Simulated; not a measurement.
A run of the program is set up as follows.

The input input.yaml:

```yaml
crystal:
  lattice:
    - [-3.248, 3.248, 2.8025]
    - [3.248, -3.248, 2.8025]
    - [3.248, 3.248, -2.8025]
  atoms:
    - { symbol: Rh, position: [0.747348, 0.744578, -0.006119] }
    - { symbol: Rh, position: [0.240088, 0.241185, -0.005375] }
    - { symbol: Zr, position: [0.83408, 0.652737, 0.498373] }
    - { symbol: Zr, position: [0.33598, 0.821438, 0.16197] }
    - { symbol: Zr, position: [0.162953, 0.329341, 0.50198] }
    - { symbol: Zr, position: [0.660964, 0.166404, 0.825776] }
hamiltonian:
  xc: pbe
  pseudopotentials: { kind: paw }
kpoints:
  mp_grid: { grid: [6, 6, 6] }
scf:
  occupations: { method: fermi_dirac, width: 0.05 }
output:
  forces: true
  stress: true
  eigenvalues: true
  write_density: true
  write_potential: true
  elf: true
  volumetric_format: npy
```

Potentials or basis: built-in PAW.

Command:

```console
$ dft run input.yaml --threads 2 --pin off --max-ram 5120MiB --backend cpu --events-out ev --progress --plain --runs-dir out
```

**Question.** Predict the pressure.

**Answer.** 1.9 GPa.

**Question.** What does it give for the band gap on the k mesh?

**Answer.** None (metal or under the smearing width).

Stress tensor (GPa, compression positive):
```
 1.99 -0.23  0.03
-0.23  1.77  0.06
 0.03  0.06  1.82
```

Cost: the PBE single point behind this (6 atoms in its input) needed 38 s of wall time on 2 threads of Arm Neoverse V1, with a peak memory of 0.68 GiB. The host was shared, and the program was a development build.
